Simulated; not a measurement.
TaSe2:

```
CELL_PARAMETERS angstrom
3.50985 0.00000 0.00000
-1.75492 3.03962 0.00000
0.00000 0.00000 6.59960
ATOMIC_POSITIONS crystal
Ta 0.00000 0.00000 0.00000
Se 0.33333 0.66667 0.24661
Se 0.66667 0.33333 0.75339
```

The cell is a database's computed one.

```yaml
Program: an electronic-structure code
Task: relaxation of cell and atoms
Functional: RPBE
Potentials_or_basis: built-in PAW
Cutoff: "420 eV (not typed: the program's choice for these potentials)"
k_mesh: 9 × 9 × 4
Occupations: fermi-dirac, width 0.05 eV
Spin: no spin polarisation
```

At the start: volume 23.47 Å³/atom.

How do energy, volume and symmetry change on relaxing?

It ends after 14 steps and the volume is 29.96 Å³/atom (+27.6 %); space group P-3m1 (No. 164, to 0.05 Å).

Step by step:
```
step  energy change (eV)  largest force (eV/Å)  volume (Å³)
   1              0.0000                0.3974        70.41
   2             -0.0276                0.5015        76.15
   3             -0.0593                0.0338        78.48
   4             -0.0716                0.1408        79.27
   5             -0.0765                0.0893        80.96
   6             -0.0795                0.0117        83.41
   7             -0.0795                0.0002        83.71
   8             -0.0863                0.0010        83.71
   9             -0.0884                0.0645        85.99
  10             -0.0894                0.0040        87.27
  11             -0.0895                0.0021        88.04
  12             -0.0896                0.0090        89.51
  13             -0.0895                0.0007        89.87
  14             -0.0908                0.0004        89.87
```

Final structure:
```cif
data_structure
_symmetry_space_group_name_H-M 'P 1'
_symmetry_Int_Tables_number 1
_cell_length_a 3.5388
_cell_length_b 3.5388
_cell_length_c 8.2867
_cell_angle_alpha 90.000
_cell_angle_beta 90.000
_cell_angle_gamma 120.000
_cell_volume 89.87
loop_
_atom_site_label
_atom_site_type_symbol
_atom_site_fract_x
_atom_site_fract_y
_atom_site_fract_z
_atom_site_occupancy
Ta1 Ta 0.00000 0.00000 0.00000 1
Se1 Se 0.33333 0.66667 0.19930 1
Se2 Se 0.66667 0.33333 0.80070 1
```

Caveat: the volume moved by over 15 %; the plane-wave basis is chosen anew once the cell has moved, so the energies of steps on either side of that aren't comparable; this functional lacks dispersion, which binds the layers, so the pressure and a relaxed spacing across them are unreliable, and here the layers came unbound; the PAW data sets come from PBE, with cores solved anew for the run's functional, which leaves a small shift of forces and pressure.

The RPBE cell relaxation behind this (3 atoms in its input) took 34 s on 2 threads of Intel Xeon Platinum 8259CL (Skylake/Cascade Lake), with a peak memory of 0.51 GiB. Command: `dft run input.yaml --threads 2 --pin off --max-ram 5632MiB --backend cpu --events-out ev --progress --plain --runs-dir out`. The host was shared, and the program was a development build.
